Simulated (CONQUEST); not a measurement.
# Ti (Fm-3m) in CONQUEST: reference runs

How does Ti come out in PBE? The cell is run as given.

Program: CONQUEST 1.3. These are calculated values, not measurements. Logs are shortened: lines on timing, memory, paths and dates and some standing lists are left out, and cuts for length are marked.

## (1) The structure

The structure is cubic, space group Fm-3m (No. 225). Conventional cell: a = 4.060 Å, b = 4.060 Å, c = 4.060 Å, α = 90.00°, β = 90.00°, γ = 90.00°. Ti (site symmetry m-3m) is surrounded by 12 Ti at 2.87 Å.

This isn't the form of Ti at room conditions, which is hcp.

## (2) Single point, PBE

The input, Conquest_input:

```
IO.Title Ti
IO.Coordinates coords.dat
IO.FractionalAtomicCoords T
IO.Iprint 2
IO.Iprint_init 1
General.NumberOfSpecies 1
General.PseudopotentialType hamann
AtomMove.TypeOfRun static
AtomMove.FullStress T
Grid.GridCutoff 150
DM.SolutionMethod diagon
Diag.MPMesh T
Diag.GammaCentred T
Diag.MPMeshX 9
Diag.MPMeshY 9
Diag.MPMeshZ 7
Diag.kT 0.00183747
minE.SCTolerance 1e-6
SC.MaxIters 100
IO.AtomChargeOutput T
IO.DumpChargeDensity T
IO.DumpTotPot T
%block ChemicalSpeciesLabel
1 47.880 Ti
%endblock
```

The input, coords.dat:

```
    5.4251269194     0.0000000000     0.0000000000
    0.0000000000     5.4251269194     0.0000000000
    0.0000000000     0.0000000000     7.6722880660
2
  0.0000000000   0.0000000000   0.0000000000 1 T T T
  0.5000000000   0.5000000000   0.5000000000 1 T T T
```

Potentials or basis: PseudoDojo NC PBE, DZP, grid cutoff 150 Ha.

Command:

```console
$ Conquest
```

Log:

```text
Simulation cell dimensions:     5.4251 a0 x     5.4251 a0 x     7.6723 a0

      Atomic coordinates (a0)
         Atom         X         Y         Z  Species
            1    0.0000    0.0000    0.0000        1
            2    2.7126    2.7126    3.8361        1

         Monkhorst-Pack mesh:   9 x   9 x   7 gamma-centred
        This calculation includes non-local pseudopotentials,
         with a maximum core radius of      8.22691935

    Job title: Ti
    Job to be run: static calculation

    Ground state search:
      Support functions represented with PAO basis
      1:1 PAO to SF mapping
      Non-spin-polarised electrons
      Solving for the K matrix using diagonalisation
      Using Fermi-Dirac smearing

    Integration grid size:     32 x   32 x   48

    Integration grid spacing:  0.170 a0 x 0.170 a0 x 0.160 a0

    Number of species:  1
    --------------------------------------------------------
    |   #  mass (au)  Charge (e)  SF Rad (a0)  NSF  Label  |
    --------------------------------------------------------
    |   1     47.880      12.000        8.477   19  Ti     |
    --------------------------------------------------------
          SCF tolerance:                 0.00000100
          SCF iterations:               100

    The functional used will be GGA PBE96

           radial cut-off to be used is taken to be max PAO cut-off radius for this species:    8.226919

           greatest ang. mom. for making density from PAOs:  2
    Minimum blocs/proc is      768. Maximum blocs/proc is      768
    set_atom_dens: In set_atomic_density, electrons :      24.000000000000
 matrix_size & matrix_size_padH =           38          38

    Screened ion int: energy:     -91.336422368487 Ha

    new_SC_potl: Starting.  Tolerance:  0.10000E-05

    PulayMixSC: Starting Pulay mixing, A_up =  0.500 A_dn =  0.500
    PulayMixSC: Spin non-polarised calculation.
          Harris-Foulkes Energy            :      -118.703909511776402 Ha
          GroundState Energy (E-(1/2)TS)   :      -118.704319931956178 Ha
          Free Energy (E-TS)               :      -118.704730352135940 Ha
          DFT Total Energy                 :      -118.678591067046426 Ha
          Total number of electrons        :        23.999999999999595
    PulayMixSC: Pulay iteration     1 residual:              0.35747E-02
          Harris-Foulkes Energy            :      -118.692163807282071 Ha
          GroundState Energy (E-(1/2)TS)   :      -118.692719734470955 Ha
          Free Energy (E-TS)               :      -118.693275661659854 Ha
          DFT Total Energy                 :      -118.691969683955080 Ha
          Total number of electrons        :        24.000022175047199
    PulayMixSC: Pulay iteration     2 residual:              0.92073E-03
          Harris-Foulkes Energy            :      -118.692104832313873 Ha
          GroundState Energy (E-(1/2)TS)   :      -118.692654188104555 Ha
          Free Energy (E-TS)               :      -118.693203543895237 Ha
          DFT Total Energy                 :      -118.692118231072101 Ha
          Total number of electrons        :        24.000034045567315
    PulayMixSC: Pulay iteration     3 residual:              0.43710E-03
          Harris-Foulkes Energy            :      -118.692118010701080 Ha
          GroundState Energy (E-(1/2)TS)   :      -118.692668038905794 Ha
          Free Energy (E-TS)               :      -118.693218067110507 Ha
          DFT Total Energy                 :      -118.692117725833256 Ha
          Total number of electrons        :        24.000046664082117
    PulayMixSC: Pulay iteration     4 residual:              0.13672E-04
          Harris-Foulkes Energy            :      -118.692118296490477 Ha
          GroundState Energy (E-(1/2)TS)   :      -118.692668059064133 Ha
          Free Energy (E-TS)               :      -118.693217821637788 Ha
          DFT Total Energy                 :      -118.692118287248164 Ha
          Total number of electrons        :        24.000046624495425
    PulayMixSC: Pulay iteration     5 residual:              0.39427E-05
          Harris-Foulkes Energy            :      -118.692118412485584 Ha
          GroundState Energy (E-(1/2)TS)   :      -118.692668206892080 Ha
          Free Energy (E-TS)               :      -118.693218001298590 Ha
          DFT Total Energy                 :      -118.692118411925378 Ha
          Total number of electrons        :        24.000046176612226
    PulayMixSC: Pulay iteration     6 residual:              0.57474E-06
    PulayMixSC: Reached SCF tolerance of  0.57474E-06 after      6 iterations
      | Number of electrons      =        24.000046
      |* band energy as 2Tr[K.H] =       -30.203866454190411 Ha
      |  screened ion-ion energy =       -91.336422368486993 Ha
      |  Ha correction           =         0.802067747786368 Ha
      |  XC correction           =         2.046107082272167 Ha
      | GS Energy as E-(1/2)TS   =      -118.692668206892080 Ha
      | Free Energy as E-TS      =      -118.693218001298590 Ha
      |* Harris-Foulkes energy   =      -118.692118412485584 Ha
      |* DFT total energy        =      -118.692118411925378 Ha
      |  estimated accuracy      =        -0.000000000560206 Ha

    force: Forces on atoms (Ha/a0)
    force:  Atom   X              Y              Z
    force:     1  -0.0000000000  -0.0000000000   0.0000000000
    force:     2  -0.0000000000  -0.0000000000  -0.0000000000

    force: Maximum force :        0.00000000(Ha/a0) on atom         1 in z direction
    force: Force Residual:        0.00000000 Ha/a0
    force: Total stress:         -6.40151045     0.00000000     0.00000000 GPa
                             0.00000000    -6.40151045     0.00000000
                             0.00000000     0.00000000    -5.44363974
    force: Average pressure:      6.08222021 GPa

    force: Finished force
    get_E_and_F: Change in energy during last step of electronic optimisation: -0.11600E-06

    BIBLIOGRAPHY: Please consider citing the following references in the conquest.bib file

    CONQUEST:         Bowler2002pt, Miyazaki2004, Nakata2020
    Basis:            Bowler2019
    DM:               Bowler:2006xr
    Pseudopotentials: Hamann2013, Bowler2019
    XC functional:    Perdew1996
```

It took 81 s on 1 thread of Intel Xeon Platinum 8488C (Sapphire Rapids), shared host; peak memory 0.81 GiB.

The run converged, but a check on its numbers failed (symmetry, net force, bounds or a known fault of this set-up), so they aren't taken as properties of the crystal.

Caveat: the box holds several primitive cells, so bands are folded and the points are those of the box's own zone; the basis of atomic orbitals isn't converged, which shifts pressures, moduli and gaps; the run breaks the cell's symmetry a little.
